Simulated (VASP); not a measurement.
# BaO under changes of volume

One of the cells (22.822 Å³/atom); the others are scaled copies at fixed shape and fractional positions:

```
CELL_PARAMETERS angstrom
4.79074 0.00000 0.00000
0.00000 4.79074 0.00000
0.00000 0.00000 3.97753
ATOMIC_POSITIONS crystal
Ba 0.50000 0.00000 0.72754
Ba 0.00000 0.50000 0.27246
O 0.00000 0.00000 0.00000
O 0.50000 0.50000 0.00000
```

The cell comes from a database or a generator and needn't be the stable form of this composition.

| Item | Value |
| --- | --- |
| Program | VASP 6.6.1 |
| Functional | PBE |
| Potentials or basis | VASP PAW PBE potentials, release 64 (Ba_sv, O) |
| Cutoff | 520 eV |
| k mesh | 6 × 6 × 7 |
| Occupations | fermi-dirac, width 0.05 eV |
| Spin | no spin polarisation |

```tsv
volume (Å³/atom)	energy over the lowest point (meV/atom)	pressure (GPa)	gap on the mesh (eV)	largest force (eV/Å)
21.032	17.21	4.5	3.08	0.476
21.480	6.80	2.8	2.97	0.302
21.927	?	?	?	?
22.822	0.00	-1.2	2.65	0.142
23.270	4.51	-2.2	2.55	0.268
23.717	11.83	-3.2	2.46	0.385
```

Question: What does the run at 21.927 Å³/atom give?

Answer: Energy over the lowest point 0.76 meV/atom; pressure 1.4 GPa; gap on the mesh 2.86 eV; largest force 0.142 eV/Å.

Worked out: A Birch-Murnaghan fit of order 3 (a polynomial in V^(-2/3)) to the other rows has its minimum at 22.42 Å³/atom with B0 = V·E''(V) = 62 GPa and B' = 4.5 at fixed shape and positions, which overstates the stiffness. It gives 0.77 meV/atom at 21.927 Å³/atom, against the run's 0.76, and -dE/dV = 1.4 GPa, against 1.4. A straight line through the other rows of the gap, of slope -5.2 eV per unit of ln V, gives 2.86 eV, against the run's 2.86.

Energies are extrapolated to zero smearing.

Caveats: spin-orbit coupling is left out, which moves the levels of the heavy elements; an odd mesh through Γ misses points on the zone boundary, where band edges often lie.

Time and hardware: 6 timed runs behind this (PBE equation of state; inputs of 4 atoms) took 39 to 52 s of wall time each (median 43 s), on one MPI rank of Intel Xeon 6975P-C (Granite Rapids). Launch command: `mpirun -np 1 vasp_std > vasp.out`. The hosts were shared with other jobs, which can slow a run.
